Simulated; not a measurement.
A run of the program is set up as follows.

input.yaml

```yaml
crystal:
  lattice:
    - [4.695, 0.0, 0.0]
    - [-2.3475, 4.0659892708, 0.0]
    - [0.0, 0.0, 7.87848]
  atoms:
    - { symbol: Eu, position: [0.0, 0.0, 0.0], spin: 7.0 }
    - { symbol: Sb, position: [0.3333333333, 0.6666666667, 0.2529] }
    - { symbol: Sb, position: [0.6666666667, 0.3333333333, 0.7471] }
    - { symbol: Mg, position: [0.6666666667, 0.3333333333, 0.3692] }
    - { symbol: Mg, position: [0.3333333333, 0.6666666667, 0.6308] }
hamiltonian:
  xc: pbe
  pseudopotentials: { kind: paw }
magnetization:
  spin_polarized: true
kpoints:
  mp_grid: { grid: [5, 5, 3] }
scf:
  occupations: { method: fermi_dirac, width: 0.05 }
output:
  forces: true
  stress: true
  eigenvalues: true
relax:
  f_tol: 0.01
  max_steps: 40
```

Potentials or basis: built-in PAW.

Run with:

```sh
$ dft run input.yaml --threads 2 --pin off --max-ram 5632MiB --backend cpu --events-out ev --progress --plain --runs-dir out
```

(1) What does it give for the absolute moment?

(2) Predict the net moment.

(3) Estimate the site moments.

(4) Estimate the energy gained by relaxing.

Results:

(1) 7.17 μB per cell.

(2) 7.00 μB per cell.

(3) Eu +6.87; Sb -0.02; Mg -0.00 μB.

(4) 0.3 meV/atom.

Caveat: spin-orbit coupling is left out, which moves the levels of the heavy elements; a cell with one magnetic atom can't hold antiferromagnetic order, which such compounds often take; without U or exact exchange the f levels are misplaced, which can close gaps and shift moments and volumes.

Cost: the PBE relaxation behind this (5 atoms in its input) took 22 s of wall time on 2 threads of Arm Neoverse V1, with a peak memory of 0.52 GiB. The host was shared with other jobs. The program was a development build.
